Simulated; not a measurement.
**Two inputs for TaAg7S6**

Cell: a COD entry (perhaps calculated rather than measured), taken as it stands.

```cif
data_TaAg7S6
_symmetry_space_group_name_H-M 'Pc'
_symmetry_Int_Tables_number 7
_cell_length_a 7.4530
_cell_length_b 7.4026
_cell_length_c 12.9016
_cell_angle_alpha 90.000
_cell_angle_beta 125.218
_cell_angle_gamma 90.000
loop_
_atom_site_label
_atom_site_type_symbol
_atom_site_symmetry_multiplicity
_atom_site_Wyckoff_symbol
_atom_site_fract_x
_atom_site_fract_y
_atom_site_fract_z
Ta Ta 2 a 0.0000 0.7460 0.5000
Ag3 Ag 2 a 0.4820 0.9260 0.1910
Ag5 Ag 2 a 0.8530 0.6470 0.1520
Ag7 Ag 2 a 0.0750 0.7090 0.0290
Ag9 Ag 2 a 0.4740 0.5110 0.2650
Ag11 Ag 2 a 0.6970 0.9740 0.9900
Ag13 Ag 2 a 0.3770 0.5670 0.4500
Ag15 Ag 2 a 0.2110 0.8810 0.7920
S17 S 2 a 0.3770 0.7500 0.6340
S19 S 2 a 0.9060 0.0020 0.3660
S21 S 2 a 0.2400 0.7600 0.2700
S23 S 2 a 0.8670 0.5030 0.3470
S25 S 2 a 0.4700 0.7400 0.0100
S27 S 2 a 0.8170 0.7500 0.6010
```

One atom of each set is listed.

Reference run. Level of theory: DFT, PBE, plane waves and PAW, scalar-relativistic, 420 eV cutoff, Γ-centred 5×4×3 k-points, Fermi–Dirac smearing 0.02 eV.

Q: The input is changed as follows: `hamiltonian.hubbard`: not typed → {sites: [{species: Ta, l: d, u_eff: 6.0}], double_counting: amf}; `magnetization`: not typed → {spin_polarized: true}. What happens to V_zz (10²¹ V/m²) and η?

A: 

```tsv
site	V_zz reference	η reference	V_zz changed	η changed
Ta	13.20	0.81	14.49	0.89
Ag5	-9.27	0.66	-9.28	0.69
Ag7	-6.56	0.50	-6.58	0.54
Ag9	11.09	0.29	11.15	0.27
Ag11	-9.50	0.57	-9.47	0.54
Ag13	-12.31	0.65	-12.41	0.64
Ag15	7.40	0.45	7.50	0.47
S17	-5.14	0.69	-4.07	0.85
S19	-3.24	0.44	2.57	0.50
S21	1.97	0.67	1.99	0.69
S23	3.98	0.85	3.36	0.55
S27	-5.00	0.45	-4.16	0.51
```

The largest change of V_zz along a kept axis is on Ta, from 13.20 to 14.49. In per cent, |V_zz| changes by +10 on Ta, 0 to +1 on Ag, -21 to +1 on S (all sites that start above 0.5, bar those whose gradient vanishes or changes sign or whose main axis turns by over 40°). Where |V_zz| stays above 0.1 and the axes keep their order, η moves most on S23, from 0.85 to 0.55. On S19 the largest principal value lies along another axis in the second run, so the two V_zz can't be compared directly. The table leaves out 2 of the 14 sites, with |V_zz| up to 3.02; their tensors move by 0.09 at most along any direction. The statements above cover all sites. SCF iterations: 9 and 15. New warnings: seeded moment not kept.

On the reference run: The largest force is 1.5 eV/Å, so the atoms aren't at the calculated equilibrium and relaxing them would move these values. Without spin–orbit coupling the gradients at and beside Ta can be off by some per cent, at some sites by more. With these PAW files V_zz is typically within 2 to 3 % of all-electron values, but misses above 10 % occur on Ta. With a gap of 0.5 eV on this mesh, the gradients can still move by some per cent as the k-mesh gets denser.

Of two timed runs behind this (inputs of 28 atoms), the shorter needed 2.7 min of wall time and the longer 6.9 min, on 4 threads of Arm Neoverse V2. Launch command: `dft run input.yaml --threads 4 --pin off --max-ram 8192MiB --backend cpu --events-out ev --progress --plain --runs-dir out`. The hosts were shared with other jobs. The program was a development build.
